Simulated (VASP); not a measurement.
# PtTe₂: options of its dispersion term

PtTe₂, P-3m1 (no. 164), 3 atoms in the cell. PBE with D2; PAW potentials Pt, Te (PBE set). VASP 6.6.1.

Wanted: energy within 2 meV/atom; pressure within 0.1 GPa.

POSCAR:
```
Te2Pt
1.0
    4.0100000000      0.0000000000      0.0000000000
   -2.0050000000      3.4727618692      0.0000000000
    0.0000000000      0.0000000000      5.2010000000
Pt Te
1 2
Direct
    0.0000000000      0.0000000000      0.0000000000
    0.6666666667      0.3333333333      0.7500000000
    0.3333333333      0.6666666667      0.2500000000
```

## Inputs of the D2 term

| Inputs of the D2 term | Energy less reference (meV/atom) | Pressure (GPa) | SCF iterations | Time (s) |
|---|---|---|---|---|
| default | 0.0 | 3.03 | 15 | 25 |
| VDW_RADIUS = 15 | 8.9 | 3.15 | 15 | 25 |
| VDW_RADIUS = 25 | 1.7 | 3.05 | 15 | 26 |
| VDW_RADIUS = 80 | -0.2 | 3.03 | 15 | 26 |
| VDW_S6 = 0.6 | 131.6 | 4.10 | 15 | 26 |
| VDW_D = 15.0 | -26.7 | 3.23 | 15 | 26 |
| VDW_D = 30.0 | 13.2 | 2.38 | 15 | 26 |

Chosen: default; no other choice that stays within half of the tolerance saves 30 % of the time.

## The input

INCAR:
```
SYSTEM = Te2Pt
PREC     = Accurate       ! precision mode
ENCUT    = 520            ! plane-wave cutoff, eV
EDIFF    = 1E-7           ! SCF threshold, eV
ISMEAR   = 0              ! smearing method
SIGMA    = 0.02           ! smearing width, eV
LREAL    = .FALSE.        ! projectors in reciprocal space
LASPH    = .TRUE.         ! aspherical terms in the spheres
ALGO     = Normal         ! electronic algorithm
NELM     = 100            ! most SCF steps
ISIF     = 2              ! what is computed and relaxed
LWAVE    = .FALSE.        ! write WAVECAR
LCHARG   = .FALSE.        ! write CHGCAR
IVDW     = 1              ! dispersion correction
```

KPOINTS:
```
k-points
0
Gamma
  6 6 4
```

Commands:
```
cat potpaw_PBE.64/Pt/POTCAR potpaw_PBE.64/Te/POTCAR > POTCAR
mpirun -np 1 vasp_std > vasp.out
```

Limits: the k mesh, the cutoff and the smearing weren't tested, and some of these options change the model, not its accuracy.

The chosen input took VASP 6.6.1 25 s on 1 core (Intel Xeon Platinum 8259CL @ 2.50GHz (Skylake/Cascade Lake)), a shared host.
